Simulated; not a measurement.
Input of a run:

File input.yaml:

```yaml
crystal:
  lattice:
    - [0.0, 3.328, 3.328]
    - [3.328, 0.0, 3.328]
    - [3.328, 3.328, 0.0]
  atoms:
    - { symbol: Au, position: [0.0, 0.0, 0.0] }
    - { symbol: Sb, position: [0.75, 0.75, 0.75] }
    - { symbol: Sb, position: [0.25, 0.25, 0.25] }
hamiltonian:
  xc: r2scan
  pseudopotentials: { kind: paw }
kpoints:
  mp_grid: { grid: [7, 7, 7] }
scf:
  occupations: { method: fermi_dirac, width: 0.05 }
output:
  forces: true
  stress: true
  eigenvalues: true
relax:
  f_tol: 0.01
  max_steps: 40
  cell: { stress_tol: 0.05, p_target: 20.0 }
```

Potentials or basis: built-in PAW.

The run is started by

```bash
$ dft run input.yaml --threads 2 --pin off --max-ram 5632MiB --backend cpu --events-out ev --progress --plain --runs-dir out
```

Q: Predict the relaxed volume.

A: 22.52 Å³/atom.

Q: Estimate the space group after relaxing (to 0.05 Å).

A: Fm-3m (No. 225).

Q: Estimate the relaxed cell.

A: a = 4.572 Å, b = 4.572 Å, c = 4.572 Å, α = 60.00°, β = 60.00°, γ = 60.00°.

Q: Estimate the band gap on the k mesh.

A: None (metal or under the smearing width).

Final structure:
```
Au Sb
1.0
     0.00000    3.23273    3.23273
     3.23273    0.00000    3.23273
     3.23273    3.23273    0.00000
Au Sb
1 2
Direct
  0.00000 0.00000 0.00000
  0.75000 0.75000 0.75000
  0.25000 0.25000 0.25000
```

Caveat: the PAW data sets come from PBE, with cores solved anew for the run's functional, which leaves a small shift of forces and pressure. Spin-orbit coupling is left out, which matters for the levels of Au, Sb.

The r2SCAN cell relaxation behind this (3 atoms in its input) took 21 s on 2 threads of Arm Neoverse V1, with a peak memory of 0.58 GiB. The host was shared with other jobs. The program was a development build.
